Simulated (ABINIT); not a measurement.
# Fe (P-1) in ABINIT: single point with PBEsol

Aim: the single point of Fe with PBEsol.

Program: ABINIT 10.8.3 (patched build). These are calculated values, not measurements. Logs are shortened: lines on timing, memory, paths and dates and some standing lists are left out, and cuts for length are marked. The log counts tension as positive stress, the text compression.

### Step 1. Starting point

The typed cell holds 2 atoms: a = 2.415 Å, b = 2.647 Å, c = 4.273 Å, α = 89.96°, β = 89.90°, γ = 63.01°.

This isn't the form of Fe at room conditions, which is bcc.

### Step 2. Single point, PBEsol, collinear spin, ferromagnetic start

Input file run.abi:

```
# Pseudopotentials
pp_dirpath "./"
pseudos "Fe.GGA_PBE-JTH.xml"

# Structure
acell 2.4153734936 2.6469528198 4.2730929208 Angstrom
rprim
     1.0000000000     0.0000000000     0.0000000000
     0.4538260193     0.8910903120     0.0000000000
     0.0016984653    -0.0000376667     0.9999985569
ntypat 1
znucl 26
natom 2
typat 1 1
xred
     0.1369953700     0.2294846600     0.2499991000
     0.8630046300     0.7705153400     0.7500009000
chkprim 0
chksymtnons 0
tolsym 1.0e-6

# Plane-wave basis
ecut 26.0
pawecutdg 48.0
pawxcdev 0

# k points
kptopt 1
ngkpt 12 11 6
nshiftk 1
shiftk 0.0 0.0 0.0

# Exchange and correlation
ixc -116133

# Bands and occupations
nband 22
occopt 3
tsmear 0.05 eV

# Spin
nsppol 2
spinat
     0.0000000000     0.0000000000     5.0000000000
     0.0000000000     0.0000000000     5.0000000000

# SCF cycle
nstep 100
tolvrs 1.0e-9

# Output
iomode 3
prtwf 0
prtden 0
prteig 0
prtebands 0
enunit 1
```

Potentials or basis: JTH PAW PBE v2.0.

Run with:

```console
> abinit run.abi > log 2>&1
```

run.abo:

```text
.Version 10.8.3 of ABINIT
 Symmetries : space group P-1 (#  2); Bravais aP (primitive triclinic)
================================================================================
 Values of the parameters that define the memory need of the present run
     intxc =       0    ionmov =       0      iscf =      17    lmnmax =      18
     lnmax =       6     mgfft =      40  mpssoang =       3    mqgrid =    3001
     natom =       2  nloc_mem =       2    nspden =       2   nspinor =       1
    nsppol =       2      nsym =       2    n1xccc =       1    ntypat =       1
    occopt =       3   xclevel =       2
       mpw =        1054          nfft =       23040          nkpt =         398
 PAW method is used; the additional fine FFT grid is defined by:
   mgfftf=        54    nfftf =     51840
================================================================================
================================================================================

--------------------------------------------------------------------------------
------------- Echo of variables that govern the present computation ------------
--------------------------------------------------------------------------------
 -outvars: echo values of preprocessed input variables --------
            acell      4.5643943947E+00  5.0020158976E+00  8.0749753309E+00 Bohr
              amu      5.58470000E+01
          chkprim           0
      chksymtnons           0
             ecut      2.60000000E+01 Hartree
           enunit           1
                       outvar_i_n : Printing only first  50 k-points.
              ixc     -116133
                       outvar_i_n : Printing only first  50 k-points.
         kptrlatt       12    0    0      0   11    0      0    0    6
          kptrlen      4.84498520E+01
            natom           2
            nband          22
            ngfft          24      24      40
          ngfftdg          30      32      54
             nkpt         398
           nspden           2
           nsppol           2
            nstep         100
             nsym           2
           ntypat           1
                       prtocc : prtvol=0, do not print more k-points.
                       1.000000  1.000000  1.000000  1.000000  1.000000  1.000000
                       1.000000  1.000000  1.000000  1.000000  1.000000  1.000000
                       1.000000  1.000000  1.000000  1.000000  0.000000  0.000000
                       0.000000  0.000000  0.000000  0.000000
                       1.000000  1.000000  1.000000  1.000000  1.000000  1.000000
                       1.000000  1.000000  1.000000  1.000000  1.000000  1.000000
                       1.000000  1.000000  1.000000  1.000000  0.000000  0.000000
                       0.000000  0.000000  0.000000  0.000000
                       1.000000  1.000000  1.000000  1.000000  1.000000  1.000000
                       1.000000  1.000000  1.000000  1.000000  1.000000  1.000000
                       1.000000  1.000000  1.000000  1.000000  0.000000  0.000000
                       0.000000  0.000000  0.000000  0.000000
                       1.000000  1.000000  1.000000  1.000000  1.000000  1.000000
                       1.000000  1.000000  1.000000  1.000000  1.000000  1.000000
                       1.000000  1.000000  1.000000  1.000000  0.000000  0.000000
                       0.000000  0.000000  0.000000  0.000000
[... 356 lines left out ...]
 frms,max,avg= 4.3585139E-02 7.0767300E-02   0.000E+00  0.000E+00  0.000E+00 e/A
 length scales=  4.564394394681  5.002015897621  8.074975330867 bohr
              =  2.415373493600  2.646952819800  4.273092920800 angstroms
 Fermi (or HOMO) energy (eV) =   8.33790   Average Vxc (eV)= -12.52634
 Eigenvalues (   eV  ) for nkpt= 398  k points, SPIN UP:
 kpt#   1, nband= 22, wtk=  0.00126, kpt=  0.0000  0.0000  0.0000 (reduced coord)
 -79.63500  -79.58333  -45.93512  -45.70471  -45.63828  -45.62130  -45.55587  -45.54702
  -0.10210    3.49587    5.43356    5.50751    6.22483    6.23366    6.59340    6.64691
   7.13144    7.34663    7.78735    7.89636   13.94762   26.27823
 prteigrs : prtvol=0 or 1, do not print more k-points.

 Eigenvalues (   eV  ) for nkpt= 398  k points, SPIN DOWN:
 kpt#   1, nband= 22, wtk=  0.00126, kpt=  0.0000  0.0000  0.0000 (reduced coord)
 -76.69978  -76.64324  -43.07117  -42.81217  -42.73920  -42.71990  -42.71100  -42.70120
   0.21924    4.84073    7.52369    7.53689    8.03589    8.64831    8.71857    9.21327
   9.27801   10.07946   10.33507   10.63359   15.59133   26.57830
 prteigrs : prtvol=0 or 1, do not print more k-points.

--- !EnergyTerms
iteration_state     : {dtset: 1, }
comment             : Components of total free energy in Hartree
kinetic             :  2.43700676508657E+01
hartree             :  4.93934361164548E+01
xc                  : -6.76011281610198E+00
Ewald energy        : -1.69931350359259E+02
psp_core            :  1.21079499693006E+01
local_psp           : -1.35316361192836E+02
PAW spherical_terms : -2.25647983469321E+01
internal            : -2.48701168978508E+02
'-kT*entropy'       : -6.40702688731453E-04
total_energy        : -2.48701809681197E+02
total_energy_eV     : -6.76752100330951E+03
...

--- !EnergyTermsDC
iteration_state     : {dtset: 1, }
comment             : '"Double-counting" decomposition of free energy'
band_energy         : -2.74679315515066E+01
Ewald energy        : -1.69931350359259E+02
psp_core            :  1.21079499693006E+01
xc_dc               : -4.73159846863587E+01
PAW spherical_terms : -1.60938533654494E+01
internal            : -2.48701169993273E+02
'-kT*entropy'       : -6.40702688731453E-04
total_energy_dc     : -2.48701810695962E+02
total_energy_dc_eV  : -6.76752103092267E+03
...

--- !EnergyTermsWithPAWCore
iteration_state     : {dtset: 1, }
comment             : 'Components of total free energy, including PAW core contributions'
Total energy        : -2.54322832848900E+03
Total energy DC     : -2.54322832950376E+03
Total energy (eV)   : -6.92047683582348E+04
Total energy DC (eV): -6.92047683858479E+04
...

 Cartesian components of stress tensor (hartree/bohr^3)
  sigma(1 1)=  4.09980956E-04  sigma(3 2)=  9.94160942E-08
  sigma(2 2)=  4.31515380E-04  sigma(3 1)= -2.07729418E-06
  sigma(3 3)=  3.84256260E-04  sigma(2 1)=  8.42453038E-06

-Cartesian components of stress tensor (GPa)         [Pressure= -1.2021E+01 GPa]
- sigma(1 1)=  1.20620562E+01  sigma(3 2)=  2.92492247E-03
- sigma(2 2)=  1.26956208E+01  sigma(3 1)= -6.11161048E-02
- sigma(3 3)=  1.13052095E+01  sigma(2 1)=  2.47858241E-01

== END DATASET(S) ==============================================================
================================================================================

 -outvars: echo values of variables after computation  --------
            acell      4.5643943947E+00  5.0020158976E+00  8.0749753309E+00 Bohr
           etotal     -2.4870181070E+02
            fcart      5.1117587604E-04 -1.3762048829E-03 -4.0413772117E-06
                      -5.1117587604E-04  1.3762048829E-03  4.0413772117E-06
            rprim      1.0000000000E+00  0.0000000000E+00  0.0000000000E+00
                       4.5382601930E-01  8.9109031200E-01  0.0000000000E+00
                       1.6984653000E-03 -3.7666700000E-05  9.9999855690E-01
           strten      4.0998095623E-04  4.3151538028E-04  3.8425626022E-04
                       9.9416094216E-08 -2.0772941792E-06  8.4245303848E-06
           xangst      6.0837924277E-01  5.4123926598E-01  1.0682678428E+00
                       3.0155080124E+00  1.8172737948E+00  3.2048189115E+00
             xred      1.3699537000E-01  2.2948466000E-01  2.4999910000E-01
                       8.6300463000E-01  7.7051534000E-01  7.5000090000E-01
 Calculation completed.
```

Run time: 13 min. Hardware: 1 thread of Arm Neoverse V2, shared host; peak memory 0.5 GiB.

What came out:

```yaml
Free_energy: -6767.5210 eV
Pressure: -12.0 GPa
Largest_force: 0.075 eV/Å
Band_gap_on_the_k_mesh: none (metal or under the smearing width)
Net_moment: 5.02 μB per cell
Site_moments: Fe +2.53 μB
Valence_electrons_inside_the_program's_atomic_spheres: Fe 14.36 (radii [1.1194] Å)
```

Forces in eV/Å, atoms in the order of the input:
```
Fe   0.026 -0.071  0.000
Fe  -0.026  0.071  0.000
```

Caveat: the PAW data sets were made with another functional, which shifts forces and pressure a little.

### Step 3. For comparison

An earlier run on the cell as given: functional PBEsol; potentials or basis JTH PAW PBE v2.0; cutoff 707 eV; k mesh 12 × 11 × 6; occupations fermi-dirac, width 0.05 eV; collinear spin, ferromagnetic start; starting moments [3.0, 3.0] μB.

- Pressure: -12.0 GPa
- Largest force: 0.075 eV/Å
- Band gap on the k mesh: none (metal or under the smearing width)
- Net moment: 5.02 μB per cell
- Site moments: Fe +2.53 μB
- Valence electrons inside the program's atomic spheres: Fe 14.36 (radii [1.1194] Å)
